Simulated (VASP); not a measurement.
InTe:

```xyz
2
Lattice="3.6100 0.0000 0.0000 0.0000 3.6100 0.0000 0.0000 0.0000 3.6100" Properties=species:S:1:pos:R:3 pbc="T T T"
In    0.0000    0.0000    0.0000
Te    1.8050    1.8050    1.8050
```

```yaml
Program: VASP 6.6.1
Task: relaxation of cell and atoms
Functional: PBE
Potentials_or_basis: VASP PAW PBE potentials, release 64 (In_d, Te)
Cutoff: 520 eV
k_mesh: 7 × 7 × 7
Occupations: gaussian, width 0.1 eV
Spin: no spin polarisation
```

At the start: pressure 13.6 GPa; volume 23.52 Å³/atom.

Problem. How do energy, volume and symmetry change on relaxing?

Solution. Over 4 steps the energy falls by 187.7 meV/atom and the volume is 29.37 Å³/atom (+24.9 %); space group Pm-3m (No. 221, to 0.05 Å).

The path:
| step | energy change (eV) | largest force (eV/Å) | pressure (GPa) | volume (Å³) |
| --- | --- | --- | --- | --- |
| 1 | 0.0000 | 0.0000 | 13.62 | 47.05 |
| 2 | -0.3550 | 0.0000 | -1.83 | 62.02 |
| 3 | -0.3746 | 0.0000 | 0.45 | 58.00 |
| 4 | -0.3755 | 0.0000 | -0.03 | 58.74 |

Final structure:
```cif
data_structure
_symmetry_space_group_name_H-M 'P 1'
_symmetry_Int_Tables_number 1
_cell_length_a 3.8873
_cell_length_b 3.8873
_cell_length_c 3.8873
_cell_angle_alpha 90.000
_cell_angle_beta 90.000
_cell_angle_gamma 90.000
_cell_volume 58.74
loop_
_atom_site_label
_atom_site_type_symbol
_atom_site_fract_x
_atom_site_fract_y
_atom_site_fract_z
_atom_site_occupancy
In1 In 0.00000 0.00000 0.00000 1
Te1 Te 0.50000 0.50000 0.50000 1
```

Caveat: the volume moved by over 15 % at a fixed basis, so the end points are rough; the volume moved by +25 % from the deposited cell, more than functionals usually miss.

The PBE cell relaxation behind this (2 atoms in its input) took 22 s on one MPI rank of Intel Xeon Platinum 8488C (Sapphire Rapids). Launch command: `mpirun -np 1 vasp_std > vasp.out`. The host was shared with other jobs, which can slow a run.
